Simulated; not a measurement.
TiAs: the relaxed cell by functional

The starting cell is an entry of the Crystallography Open Database (1955):

```
Ti As
1.0
     3.65000    0.00000    0.00000
    -1.82500    3.16099    0.00000
     0.00000    0.00000   12.30000
Ti As
4 4
Direct
  0.33333 0.66667 0.12500
  0.66667 0.33333 0.62500
  0.33333 0.66667 0.37500
  0.66667 0.33333 0.87500
  0.00000 0.00000 0.00000
  0.00000 0.00000 0.50000
  0.33333 0.66667 0.75000
  0.66667 0.33333 0.25000
```

Atoms and cell were relaxed at zero pressure with plane-wave PAW DFT (one set of PAW datasets, made under PBE, for all functionals; 420 eV, r2SCAN 500 eV; 10×10×3 Γ-centred mesh, fermi-dirac occupations of width 0.100 eV; no spin polarisation, no spin-orbit coupling, no dispersion correction), keeping the symmetry (P6_3/mmc, No. 194).

How do the functionals compare with each other and with the entry?

The relaxed conventional cells:

```tsv
functional	a (Å)	c (Å)	volume (Å³/atom)	formation energy (eV/atom)
LDA	3.568	11.851	16.33	-1.032
PBEsol	3.601	11.955	16.78	-0.993
PBE	3.651	12.094	17.45	-0.930
r2SCAN	3.643	12.033	17.29	-1.066
the entry	3.650	12.300	17.74	–
```

LDA gives the smallest volume and PBE the largest, 6.9 % more, the usual order, since LDA overbinds and PBE's gradient terms loosen the lattice. Against the entry's volume: LDA -7.9 %, PBEsol -5.4 %, PBE -1.6 %, r2SCAN -2.6 %. No verdict is drawn from this: the entry is old or was flagged in a check, so the entry may be off as well as the functionals. The formation energies span 0.14 eV an atom, lowest under r2SCAN.

Caveats: each relaxation keeps the start's symmetry, so a distorted cell may lie lower; computed cells are at 0 K with fixed nuclei, while the entry holds thermal expansion, often some tenths of a per cent in volume and more in soft crystals; formation energies are at zero smearing against the elements' usual phases under the same functional, gases as free molecules, uncorrected.

Run times: 5 timed runs behind this (inputs of 8 atoms) took 13 to 59 s of wall time each (median 18 s), on 2 threads of AMD EPYC 9R14 (Zen 4) or AMD EPYC 9R45 (Zen 5). Launch command: `dft run input.yaml --threads 2 --pin off --max-ram 5632MiB --backend cpu --events-out ev --progress --plain --runs-dir out`. The hosts were shared with other jobs. The program was a development build.
